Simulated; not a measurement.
# What moves the pressure of LiF?

```xyz
2
Lattice="0.0000 2.0140 2.0140 2.0140 0.0000 2.0140 2.0140 2.0140 0.0000" Properties=species:S:1:pos:R:3 pbc="T T T"
Li    0.0000    0.0000    0.0000
F     2.0140    2.0140    2.0140
```

Atom numbers follow the list: Li1, F2.

The cell is COD entry 1010990, as deposited and not checked against the literature; nothing was relaxed.

Theory: DFT, PBE, all-electron LAPW, scalar-relativistic.

The runs use a Γ-centred 10×10×10 k mesh, Fermi–Dirac smearing of 0.03 eV, basis error target 1 meV/atom, no spin polarisation.

In this reference run the pressure is 2.0 GPa (positive in compression). Each change below is made alone, on the same k mesh, with fractional coordinates held unless an atom is moved; x, y and z are the Cartesian axes.

Q: One change shifts the pressure by 0.0 GPa. Which?
A. equal xy, yz and zx engineering shear strains of -2 %
B. volume scaled by 1.01
C. functional r2scan
D. atom 1 (Li) moved by (0.0693, 0.0693, 0.0693) Å
E. functional lda
F. volume scaled by 0.98

A: A. The others give: atom 1 (Li) moved by (0.0693, 0.0693, 0.0693) Å, +0.6 GPa; volume scaled by 0.98, +1.6 GPa; functional r2scan, -4.1 GPa; volume scaled by 1.01, -0.7 GPa; functional lda, -8.4 GPa.

Cost: 7 timed runs behind this (inputs of 2 atoms) took 1.3 to 9.1 s of wall time each (median 3.5 s), on one thread of various AMD EPYC, Arm Neoverse and Intel Xeon processors (where recorded). Launch command of the longest: `dft run input.yaml --threads 1 --pin off --max-ram 2048MiB --backend cpu --events-out ev --progress --plain --runs-dir out`. Some hosts were shared, and the program was a development build.
